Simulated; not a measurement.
# PdPt under changes of volume

One of the cells (15.117 Å³/atom); the others are scaled copies at fixed shape and fractional positions:

```
Pt Pd
1.0
     1.38340    0.79871    4.56037
    -1.38340    0.79871    4.56037
     0.00000   -1.59741    4.56037
Pt Pd
1 1
Direct
  0.50000 0.50000 0.50000
  0.00000 0.00000 0.00000
```

The cell comes from a database or a generator and needn't be the stable form of this composition.

* Program: an electronic-structure code
* Functional: LDA
* Potentials or basis: built-in PAW
* Cutoff: 420 eV (not typed: the program's choice for these potentials)
* k mesh: 11 × 11 × 11
* Occupations: fermi-dirac, width 0.05 eV
* Spin: no spin polarisation

```csv
volume (Å³/atom),energy over the lowest point (meV/atom),pressure (GPa)
14.210,1.76,4.0
14.512,0.00,-1.8
14.814,?,?
15.117,25.94,-11.3
15.419,51.19,-15.1
15.721,83.18,-18.4
16.024,121.01,-21.3
```

Problem. What does the run at 14.814 Å³/atom give?

Solution. Energy over the lowest point 8.48 meV/atom; pressure -6.8 GPa.

Worked out: A Birch-Murnaghan fit of order 3 (a polynomial in V^(-2/3)) to the other rows has its minimum at 14.41 Å³/atom with B0 = V·E''(V) = 273 GPa and B' = 5.7 at fixed shape and positions, which overstates the stiffness. It gives 8.46 meV/atom at 14.814 Å³/atom, against the run's 8.48, and -dE/dV = -7.0 GPa, against -6.8.

Energies are extrapolated to zero smearing.

Caveats: the PAW data sets come from PBE, with cores solved anew for the run's functional, which leaves a small shift of forces and pressure.

Cost: 7 timed runs behind this (LDA single point; inputs of 2 atoms) needed 3.6 to 5.8 s of wall time each (median 3.8 s), on one thread of Intel Xeon at 2.3 GHz. Launch command: `dft run input.yaml --threads 1 --pin off --max-ram 3584MiB --backend cpu --events-out ev --progress --plain --runs-dir out`. The hosts were shared, so the times are rough. The program was a development build.
